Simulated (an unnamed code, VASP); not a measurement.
**One calculation of Cr, two programs**

```xyz
1
Lattice="-1.4077 1.4077 1.4077 1.4077 -1.4077 1.4077 1.4077 1.4077 -1.4077" Properties=species:S:1:pos:R:3 pbc="T T T"
Cr    0.0000    0.0000    0.0000
```

Alike in both runs: functional PBEsol; k mesh 10 × 10 × 10; occupations gaussian, width 0.1 eV; no spin polarisation.

The unnamed code relaxed the structure, and its values are those at the end. VASP's run is a single point on that final structure, the one shown.

|  | VASP | unnamed code |
| --- | --- | --- |
| version | VASP 6.6.1 | unnamed code |
| potentials or method | VASP PAW PBE potentials, release 64 (Cr_pv) | scalar-relativistic, plane waves, PAW |
| plane-wave cutoff (eV) | 520 | 420 |
| valence electrons in the cell | 12 | 14 |

|  | VASP | unnamed code | unnamed code less VASP |
| --- | --- | --- | --- |
| gap on the k mesh at the Fermi level (eV) | none | none | - |
| pressure (GPa) | -0.4 | 0.2 | +0.62 |

A gap of «none» marks a metal or a gap that the smearing closes. The two sets of potentials don't hold the same shells in valence.

Caveats: the PAW data sets were made with another functional, which shifts forces and pressure a little (VASP); the run has no spin polarisation. Spin polarisation is off, so any magnetic state and its effect on volume and gap are missing.

How long it took:

|  | unnamed code | VASP |
| --- | --- | --- |
| wall time | 2.3 s | not given |
| run on | 1 thread | 1 core |
| processor | Arm Neoverse V2 | Intel Xeon 6975P-C (Granite Rapids) |
| launch command | `dft run input.yaml --threads 1 --pin off --max-ram 2560MiB --backend cpu --events-out ev --progress --plain --runs-dir out` | `mpirun -np 1 vasp_std > vasp.out` |

Each time is that of a single run on a shared host, so it is rough. The unnamed code's time covers its whole relaxation, of 4 steps. The unnamed code was a development build. These times show the scale of the cost.
